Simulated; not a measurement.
Crystal: Te2W.

```
CELL_PARAMETERS angstrom
3.49600 0.00000 0.00000
0.00000 6.28200 0.00000
0.00000 0.00000 14.07000
ATOMIC_POSITIONS crystal
W 0.00000 0.90050 0.50000
W 0.50000 0.09950 0.00000
W 0.50000 0.54140 0.51490
W 0.00000 0.45860 0.01490
Te 0.50000 0.80020 0.36000
Te 0.00000 0.19980 0.86000
Te 0.00000 0.85170 0.11070
Te 0.50000 0.14830 0.61070
Te 0.50000 0.35590 0.15510
Te 0.00000 0.64410 0.65510
Te 0.00000 0.29410 0.40350
Te 0.50000 0.70590 0.90350
```

Base run:

* Program: an electronic-structure code
* Functional: exchange-only PBE
* Potentials or basis: built-in PAW
* Cutoff: 420 eV (not typed: the program's choice for these potentials)
* k mesh: 8 × 5 × 2
* Occupations: fermi-dirac, width 0.05 eV
* Spin: no spin polarisation

Its results: band gap on the k mesh none (metal or under the smearing width); pressure 16.2 GPa; largest force 1.331 eV/Å.

Q: The run is repeated on the same cell with these changes: functional from exchange-only PBE to PBE. What comes out?

A: Band gap on the k mesh none (metal or under the smearing width); pressure 2.5 GPa; largest force 0.219 eV/Å.

Caveats: spin-orbit coupling is left out, which moves the levels of the heavy elements; so large a pressure means that the cell lies far from this level's equilibrium, or that cutoff or potentials fall short (some runs); the PAW data sets come from PBE, with cores solved anew for the run's functional, which leaves a small shift of forces and pressure (some runs); forces of over 1 eV/Å show positions far from the minimum, so gaps and moduli don't describe the material at rest (some runs); this functional lacks dispersion, which binds the layers, so the pressure and a relaxed spacing across them are unreliable (some runs).

Timing: of two timed runs behind this (inputs of 12 atoms), the shorter needed 2.4 min of wall time and the longer 5.4 min, on 2 threads of AMD EPYC 7B13 (Zen 3) or AMD EPYC 9B14 (Zen 4). Of these: PBE band structure, 5.4 min. Launch command: `dft run input.yaml --threads 2 --pin off --max-ram 5120MiB --backend cpu --events-out ev --progress --plain --runs-dir out`. The hosts were shared, and the program was a development build.
